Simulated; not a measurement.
# CaF2 (Fm-3m), a vibration from a frozen displacement

Computed with an electronic-structure code, DFT PBE, scalar-relativistic, plane waves, PAW. The runs took a 420 eV cutoff, a Γ-centred 8×8×8 mesh and Gaussian smearing (0.05 eV). No spin polarisation. Energies are free energies at this smearing, counted from the undisturbed cell; pressure is positive in compression.

Zero of the scan (as given, not relaxed at this level; it stands at 2.2 GPa):

```
Ca F
1.0
     0.00000    2.73125    2.73125
     2.73125    0.00000    2.73125
     2.73125    2.73125    0.00000
Ca F
1 2
Direct
  0.00000 0.00000 0.00000
  0.25000 0.25000 0.25000
  0.75000 0.75000 0.75000
```

Every Ca atom is moved by x along the Cartesian unit vector (0.577, 0.577, 0.577); the cell and all other atoms stay fixed. The cell's volume is 40.75 Å³; the moved atoms weigh 40.078 u together and the others 37.997 u. Some rows repeat others by symmetry and weren't run.

| x (Å) | ΔE (meV/cell) | total force on the moved atoms along the move (eV/Å) | pressure (GPa) |
| --- | --- | --- | --- |
| -0.2000 | 93.70 | 1.0094 | 3.8415 |
| -0.1750 | 70.44 | 0.8530 | 3.4417 |
| -0.1500 | 50.94 | 0.7091 | 3.1005 |
| -0.1250 | 34.90 | 0.5756 | 2.8156 |
| -0.1000 | 22.09 | 0.4505 | 2.5849 |
| -0.0750 | 12.32 | 0.3322 | 2.4073 |
| -0.0500 | 5.44 | 0.2188 | 2.2812 |
| -0.0250 | 1.36 | 0.1086 | 2.2059 |
| 0.0000 | 0.00 | 0.0000 | 2.1811 |
| 0.0250 | 1.36 | -0.1086 | 2.2059 |
| 0.0500 | 5.44 | -0.2188 | 2.2812 |
| 0.0750 | 12.32 | -0.3322 | 2.4073 |
| 0.1000 | 22.09 | -0.4505 | 2.5849 |
| 0.1250 | 34.90 | -0.5756 | 2.8156 |
| 0.1500 | 50.94 | -0.7091 | 3.1005 |
| 0.1750 | 70.44 | -0.8530 | 3.4417 |
| 0.2000 | 93.70 | -1.0094 | 3.8415 |

Problem. What frequency belongs to this motion?

Solution. The force constant is k = −dF/dx = 4.344 eV/Å², from the parabola through x = -0.0250, 0 and 0.0250. In every cell the moved atoms swing against the rest, so the mass is μ = m₁m₂/(m₁ + m₂) = 19.505 u, and ν̃ = 521.5 cm⁻¹ × √(|k|/μ) = 246 cm⁻¹, at this cell's pressure of 2.2 GPa. To first order in x, and within 1 %, the force on every atom lies along the move and, within each of the two groups, in proportion to the atom's mass, so this is itself a mode at the zone centre of this cell, taken without macroscopic field (the transverse frequency in a polar insulator).

Problem. How far does the harmonic law reach?

Solution. At x = -0.200 Å, kx²/2 = 86.88 meV against the computed 93.70 meV (+7.8 %): the well is still close to harmonic there.

Problem. The pressure changes with x². What does that say about the frequency under compression?

Solution. With E = k(V)x²/2, k ∝ V^(−2γ) and x scaling with the cell as V^(1/3), P − P0 = −∂E/∂V = (2γ − 2/3) ΔE/V. At x = 0.0500 Å, V(P − P0) = 40.75 × 0.10014 / 160.2 eV = 25.47 meV and ΔE = 5.44 meV, so γ = 1/3 + V(P − P0)/(2ΔE) = 2.67. This is the Grüneisen parameter of the motion under uniform scaling of the cell: shrinking the cell evenly by 1 % in volume raises the frequency by about 2.67 %.

Run times: 9 of the runs behind this (PBE single point; inputs of 3 atoms) needed 1.5 to 6.5 s of wall time each (median 5.6 s), on one thread of Arm Neoverse V1 (where recorded). Launch command of the longest: `dft run input.yaml --threads 1 --pin off --max-ram 1228MiB --backend cpu --events-out ev --progress --plain --runs-dir out`. Some hosts were shared with other jobs. The program was a development build.
